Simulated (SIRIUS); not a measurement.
# NbRu (P1) in SIRIUS: convergence with wave cutoff

Aim: find how far wave cutoff must go before the results for NbRu settle, at PBE. This setting moves, with any that are tied to it; all else stays.

Everything below comes from runs of SIRIUS 7.10.0. Logs are shortened: lines on timing, memory, paths and dates and some standing lists are left out, and cuts for length are marked. The log counts tension as positive stress, the text compression.

## 1. The cell of the first run

The typed cell holds 2 atoms: a = 3.184 Å, b = 3.184 Å, c = 3.184 Å, α = 90.00°, β = 90.00°, γ = 90.00°.

The cell isn't the ideal one: atoms moved at random, drawn with an rms of 0.1 Å.

## 2. With wave cutoff 206.9 eV

sirius.json

```json
{
  "control": {
    "processing_unit": "cpu",
    "verbosity": 2,
    "num_bands_to_print": 23,
    "print_forces": true,
    "print_stress": true
  },
  "parameters": {
    "electronic_structure_method": "pseudopotential",
    "xc_functionals": ["XC_GGA_X_PBE", "XC_GGA_C_PBE"],
    "gk_cutoff": 3.9,
    "pw_cutoff": 11.05,
    "ngridk": [4, 4, 4],
    "shiftk": [0, 0, 0],
    "smearing": "gaussian",
    "smearing_width": 0.0018374661,
    "num_bands": 23,
    "num_mag_dims": 0,
    "num_dft_iter": 100,
    "energy_tol": 1e-08,
    "density_tol": 1e-06
  },
  "iterative_solver": {
    "type": "davidson",
    "min_tolerance": 1e-10
  },
  "mixer": {
    "type": "anderson",
    "beta": 0.7,
    "max_history": 8
  },
  "settings": {
    "tol_ne": 1e-10
  },
  "unit_cell": {
    "lattice_vectors": [
      [1.0, 0.0, 0.0],
      [0.0, 1.0, 0.0],
      [0.0, 0.0, 1.0]
    ],
    "lattice_vectors_scale": 6.0168879808,
    "atom_coordinate_units": "lattice",
    "atom_types": ["Ru", "Nb"],
    "atom_files": {
      "Nb": "Nb.json",
      "Ru": "Ru.json"
    },
    "atoms": {
      "Ru": [
        [0.517989, 0.513038, 0.524894]
      ],
      "Nb": [
        [-0.013224, 0.010858, 0.019161]
      ]
    }
  }
}
```

Potentials or basis: SSSP 1.3.0 PBE efficiency.

The run is started by

```sh
upf_to_json Nb.pbe-spn-kjpaw_psl.0.3.0.UPF
upf_to_json Ru_ONCV_PBE-1.0.oncvpsp.upf
OMP_NUM_THREADS=1 sirius.scf --input=sirius.json --output=out.json --task=0
```

Wall time 18 s (1 thread of Arm Neoverse V1, shared host); peak memory 0.15 GiB.

Results:

```yaml
Free_energy: -7072.7575 eV
Pressure: -594.6 GPa
Largest_force: 0.049 eV/Å
Band_gap_on_the_k_mesh: none (metal or under the smearing width)
```

## 3. With wave cutoff 298 eV

Changes to sirius.json since step 2:

```diff
@@ -11,4 +11,4 @@
     "xc_functionals": ["XC_GGA_X_PBE", "XC_GGA_C_PBE"],
-    "gk_cutoff": 3.9,
-    "pw_cutoff": 11.05,
+    "gk_cutoff": 4.68,
+    "pw_cutoff": 13.26,
     "ngridk": [4, 4, 4],
```

Potentials or basis: SSSP 1.3.0 PBE efficiency.

The run is started by

```sh
upf_to_json Nb.pbe-spn-kjpaw_psl.0.3.0.UPF
upf_to_json Ru_ONCV_PBE-1.0.oncvpsp.upf
OMP_NUM_THREADS=1 sirius.scf --input=sirius.json --output=out.json --task=0
```

Wall time 25 s (1 thread of Arm Neoverse V1, shared host); peak memory 0.17 GiB.

What came out:

| Item | Value |
| --- | --- |
| Free energy | -7108.6248 eV |
| Pressure | -124.9 GPa |
| Largest force | 0.285 eV/Å |
| Band gap on the k mesh | none (metal or under the smearing width) |

## 4. With wave cutoff 405.6 eV

Changes to sirius.json since step 3:

```diff
@@ -11,4 +11,4 @@
     "xc_functionals": ["XC_GGA_X_PBE", "XC_GGA_C_PBE"],
-    "gk_cutoff": 4.68,
-    "pw_cutoff": 13.26,
+    "gk_cutoff": 5.46,
+    "pw_cutoff": 15.47,
     "ngridk": [4, 4, 4],
@@ -37,7 +37,6 @@
     "lattice_vectors": [
-      [1.0, 0.0, 0.0],
-      [0.0, 1.0, 0.0],
-      [0.0, 0.0, 1.0]
+      [6.016887980808, 0.0, 0.0],
+      [0.0, 6.016887980808, 0.0],
+      [0.0, 0.0, 6.016887980808]
     ],
-    "lattice_vectors_scale": 6.0168879808,
     "atom_coordinate_units": "lattice",
```

The run is started by

```sh
upf_to_json Nb.pbe-spn-kjpaw_psl.0.3.0.UPF
upf_to_json Ru_ONCV_PBE-1.0.oncvpsp.upf
OMP_NUM_THREADS=1 sirius.scf --input=sirius.json --output=out.json --task=0
```

Run time: 33 s. Hardware: 1 thread of Arm Neoverse V1, shared host; peak memory 0.2 GiB.

Results:

```yaml
Free_energy: -7113.1940 eV
Pressure: -8.7 GPa
Largest_force: 0.160 eV/Å
Band_gap_on_the_k_mesh: none (metal or under the smearing width)
```

## 5. With wave cutoff 529.8 eV

Changes to sirius.json since step 4:

```diff
@@ -11,4 +11,4 @@
     "xc_functionals": ["XC_GGA_X_PBE", "XC_GGA_C_PBE"],
-    "gk_cutoff": 5.46,
-    "pw_cutoff": 15.47,
+    "gk_cutoff": 6.24,
+    "pw_cutoff": 17.68,
     "ngridk": [4, 4, 4],
```

The run is started by

```sh
upf_to_json Nb.pbe-spn-kjpaw_psl.0.3.0.UPF
upf_to_json Ru_ONCV_PBE-1.0.oncvpsp.upf
OMP_NUM_THREADS=1 sirius.scf --input=sirius.json --output=out.json --task=0
```

Run time: 49 s. Hardware: 1 thread of Arm Neoverse V1, shared host; peak memory 0.25 GiB.

Results:

| Item | Value |
| --- | --- |
| Free energy | -7113.3696 eV |
| Pressure | -1.1 GPa |
| Largest force | 0.131 eV/Å |
| Band gap on the k mesh | none (metal or under the smearing width) |

## 6. With wave cutoff 670.5 eV

Changes to sirius.json since step 5:

```diff
@@ -11,4 +11,4 @@
     "xc_functionals": ["XC_GGA_X_PBE", "XC_GGA_C_PBE"],
-    "gk_cutoff": 6.24,
-    "pw_cutoff": 17.68,
+    "gk_cutoff": 7.02,
+    "pw_cutoff": 19.89,
     "ngridk": [4, 4, 4],
```

Potentials or basis: SSSP 1.3.0 PBE efficiency.

The run is started by

```sh
upf_to_json Nb.pbe-spn-kjpaw_psl.0.3.0.UPF
upf_to_json Ru_ONCV_PBE-1.0.oncvpsp.upf
OMP_NUM_THREADS=1 sirius.scf --input=sirius.json --output=out.json --task=0
```

Run time: 65 s. Hardware: 1 thread of Arm Neoverse V1, shared host; peak memory 0.31 GiB.

The run converged. Its results:

* Free energy: -7113.3939 eV
* Pressure: -1.0 GPa
* Largest force: 0.129 eV/Å
* Band gap on the k mesh: none (metal or under the smearing width)

## 7. With wave cutoff 827.8 eV

Changes to sirius.json since step 6:

```diff
@@ -11,4 +11,4 @@
     "xc_functionals": ["XC_GGA_X_PBE", "XC_GGA_C_PBE"],
-    "gk_cutoff": 7.02,
-    "pw_cutoff": 19.89,
+    "gk_cutoff": 7.8,
+    "pw_cutoff": 22.1,
     "ngridk": [4, 4, 4],
@@ -37,6 +37,7 @@
     "lattice_vectors": [
-      [6.016887980808, 0.0, 0.0],
-      [0.0, 6.016887980808, 0.0],
-      [0.0, 0.0, 6.016887980808]
+      [1.0, 0.0, 0.0],
+      [0.0, 1.0, 0.0],
+      [0.0, 0.0, 1.0]
     ],
+    "lattice_vectors_scale": 6.0168879808,
     "atom_coordinate_units": "lattice",
```

The run is started by

```sh
upf_to_json Nb.pbe-spn-kjpaw_psl.0.3.0.UPF
upf_to_json Ru_ONCV_PBE-1.0.oncvpsp.upf
OMP_NUM_THREADS=1 sirius.scf --input=sirius.json --output=out.json --task=0
```

Wall time 67 s (1 thread of Arm Neoverse V1, shared host); peak memory 0.37 GiB.

The run converged. Its results:

```
Free energy            : -7113.4067 eV
Pressure               : -0.9 GPa
Largest force          : 0.127 eV/Å
Band gap on the k mesh : none (metal or under the smearing width)
```

## 8. With wave cutoff 1094.7 eV

Changes to sirius.json since step 7:

```diff
@@ -11,4 +11,4 @@
     "xc_functionals": ["XC_GGA_X_PBE", "XC_GGA_C_PBE"],
-    "gk_cutoff": 7.8,
-    "pw_cutoff": 22.1,
+    "gk_cutoff": 8.97,
+    "pw_cutoff": 25.42,
     "ngridk": [4, 4, 4],
```

The run is started by

```sh
upf_to_json Nb.pbe-spn-kjpaw_psl.0.3.0.UPF
upf_to_json Ru_ONCV_PBE-1.0.oncvpsp.upf
OMP_NUM_THREADS=1 sirius.scf --input=sirius.json --output=out.json --task=0
```

It took 2 min on 1 thread of Arm Neoverse V1, shared host; peak memory 0.51 GiB.

The run converged. Its results:

- Free energy: -7113.4137 eV
- Pressure: -0.8 GPa
- Largest force: 0.129 eV/Å
- Band gap on the k mesh: none (metal or under the smearing width)

## 9. With wave cutoff 1398.9 eV

Changes to sirius.json since step 8:

```diff
@@ -11,4 +11,4 @@
     "xc_functionals": ["XC_GGA_X_PBE", "XC_GGA_C_PBE"],
-    "gk_cutoff": 8.97,
-    "pw_cutoff": 25.42,
+    "gk_cutoff": 10.14,
+    "pw_cutoff": 28.73,
     "ngridk": [4, 4, 4],
@@ -37,7 +37,6 @@
     "lattice_vectors": [
-      [1.0, 0.0, 0.0],
-      [0.0, 1.0, 0.0],
-      [0.0, 0.0, 1.0]
+      [6.016887980808, 0.0, 0.0],
+      [0.0, 6.016887980808, 0.0],
+      [0.0, 0.0, 6.016887980808]
     ],
-    "lattice_vectors_scale": 6.0168879808,
     "atom_coordinate_units": "lattice",
```

Potentials or basis: SSSP 1.3.0 PBE efficiency.

The run is started by

```sh
upf_to_json Nb.pbe-spn-kjpaw_psl.0.3.0.UPF
upf_to_json Ru_ONCV_PBE-1.0.oncvpsp.upf
OMP_NUM_THREADS=1 sirius.scf --input=sirius.json --output=out.json --task=0
```

Standard output:

```text
[info] SIRIUS version : 7.10.0
[info] number of MPI ranks           : 1
[info] MPI grid                      : 1 1
[info] maximum number of OMP threads : 1
[fft] FFT context for density and potential
[fft] =====================================
[fft]   comm size                             : 1
[fft]   plane wave cutoff                     : 28.73
[fft]   grid size                             : 60 60 60   total : 216000
[fft]   grid limits                           : -29 30   -29 30   -29 30
[fft]   number of G-vectors within the cutoff : 43636
[fft]   local number of G-vectors             : 43636
[fft]   number of G-shells                    : 2198
[fft] FFT context for coarse grid
[fft] =====================================
[fft]   comm size                             : 1
[fft]   plane wave cutoff                     : 20.28
[fft]   grid size                             : 45 45 45   total : 91125
[fft]   grid limits                           : -22 22   -22 22   -22 22
[fft]   number of G-vectors within the cutoff : 15420
[fft]   local number of G-vectors             : 15420
[fft]   number of G-shells                    : 837
[unit cell] lattice vectors
[unit cell]   a1 :       6.0168879808      0.0000000000      0.0000000000
[unit cell]   a2 :       0.0000000000      6.0168879808      0.0000000000
[unit cell]   a3 :       0.0000000000      0.0000000000      6.0168879808
[unit cell] reciprocal lattice vectors
[unit cell]   b1 :       1.0442583155      0.0000000000      0.0000000000
[unit cell]   b2 :       0.0000000000      1.0442583155      0.0000000000
[unit cell]   b3 :       0.0000000000      0.0000000000      1.0442583155
[unit cell] unit cell volume :       217.82904041 [a.u.^3]
[unit cell] 1/sqrt(omega)    :         0.06775512
[unit cell] MT volume        :         0.00000000 ( 0.00%)
[unit cell] IT volume        :       217.82904041 (100.00%)
[unit cell] number of atom types : 2
[... 508 lines left out ...]
[find] Free energy (E-TS)             :    -261.41319745 (Ha),    -522.82639490 (Ry)
[find] band gap (eV)                  :       0.00000000
[find] Efermi                         :       0.76028293
[ground_state] === stress tensor components [kbar] ===
[ground_state] === stress_kin ===
[ground_state] -46701.554231   -0.902190   -1.852104
[ground_state]    -0.902190-46641.256491    0.445767
[ground_state]    -1.852104    0.445767-46641.331769
[ground_state] === stress_har ===
[ground_state] -10286.760997   -7.633393  -19.819066
[ground_state]    -7.633393-10601.969295   -1.142671
[ground_state]   -19.819066   -1.142671-10591.894817
[ground_state] === stress_ewald ===
[ground_state] 57947.913449  -18.580131  -48.832216
[ground_state]   -18.58013157360.872321   -3.483278
[ground_state]   -48.832216   -3.48327857378.053510
[ground_state] === stress_vloc ===
[ground_state]  3553.957734   24.755262   64.500446
[ground_state]    24.755262 4389.607340    3.978834
[ground_state]    64.500446    3.978834 4362.324974
[ground_state] === stress_xc ===
[ground_state] -2008.994916   -0.058213   -0.145377
[ground_state]    -0.058213-2009.250228   -0.003902
[ground_state]    -0.145377   -0.003902-2009.228525
[ground_state] === stress_core ===
[ground_state] 10272.944907   -0.088467   -0.226661
[ground_state]    -0.08846710272.626790   -0.005445
[ground_state]    -0.226661   -0.00544510272.642309
[ground_state] === stress_nonloc ===
[ground_state] -17940.629419    2.576092    6.523910
[ground_state]     2.575951-17936.056547    0.127025
[ground_state]     6.523557    0.127025-17936.454082
[ground_state] === stress_us ===
[ground_state]  5173.934504   -0.317646   -0.824058
[ground_state]    -0.317504 5171.741238   -0.017829
[ground_state]    -0.823705   -0.017829 5171.823361
[ground_state] === stress_us_nl ===
[ground_state] -12766.694915    2.258447    5.699852
[ground_state]     2.258447-12764.315309    0.109196
[ground_state]     5.699852    0.109196-12764.630721
[ground_state] === stress_total ===
[ground_state]    10.811031   -0.248686   -0.675126
[ground_state]    -0.248685    6.315129   -0.101499
[ground_state]    -0.675126   -0.101499    5.934961
[ground_state] ==== total Forces in Ha/bohr =====
[ground_state] atom:    0, force:      -0.0023845     -0.0002467     -0.0007075
[ground_state] atom:    1, force:       0.0023853      0.0002465      0.0007070
[ground_state] ==== ultrasoft contribution from Qij =====
[ground_state] atom:    0, force:       0.0000000      0.0000000      0.0000000
[ground_state] atom:    1, force:      -0.0021163     -0.0001564     -0.0003944
[ground_state] ==== non-local contribution from Beta-projector =====
[ground_state] atom:    0, force:       0.0177958      0.0015223      0.0039679
[ground_state] atom:    1, force:      -0.0067525     -0.0004792     -0.0012841
[ground_state] ==== contribution from local potential =====
[ground_state] atom:    0, force:       0.7269114      0.0511638      0.1344695
[ground_state] atom:    1, force:      -0.7371552     -0.0521467     -0.1370125
[ground_state] ==== contribution from core density =====
[ground_state] atom:    0, force:       0.0000000      0.0000000      0.0000000
[ground_state] atom:    1, force:       0.0013175      0.0000961      0.0002531
[ground_state] ==== Ewald forces from ions =====
[ground_state] atom:    0, force:      -0.7470917     -0.0529327     -0.1391449
[ground_state] atom:    1, force:       0.7470917      0.0529327      0.1391449
[~DFT_ground_state] local op. applied: 50598
[~DFT_ground_state] evp. work count: 9354.81
[~DFT_ground_state] number of iterative solver steps: 2488
```

Run time: 3.1 min. Hardware: 1 thread of Arm Neoverse V1, shared host; peak memory 0.69 GiB.

Results:

| Quantity | Value |
| --- | --- |
| Free energy | -7113.4155 eV |
| Pressure | -0.8 GPa |
| Largest force | 0.129 eV/Å |
| Band gap on the k mesh | none (metal or under the smearing width) |

## 10. Summary

```tsv
wave cutoff	energy less the tightest run, at zero smearing (meV/atom)	pressure (GPa)	largest force (eV/Å)	SCF cycles	CPU time (s)	peak memory (GiB)
206.9 eV	20328.54	-594.60	0.049	26	18	0.15
298 eV	2395.64	-124.90	0.285	29	25	0.17
405.6 eV	110.71	-8.68	0.160	27	33	0.2
529.8 eV	22.93	-1.13	0.131	28	49	0.25
670.5 eV	10.79	-0.99	0.129	28	65	0.31
827.8 eV	4.38	-0.90	0.127	28	66	0.37
1094.7 eV	0.89	-0.78	0.129	27	120	0.51
1398.9 eV	0.00	-0.77	0.129	27	190	0.69
```

Against the tightest run, the energy stays within 1 meV/atom from 1094.7 eV on; the pressure stays within 0.1 GPa from 1094.7 eV on; the largest force stays within 0.005 eV/Å from 529.8 eV on. The tightest run that finished is the yardstick and may itself not be fully converged.

Caveats: all runs use coarse meshes.
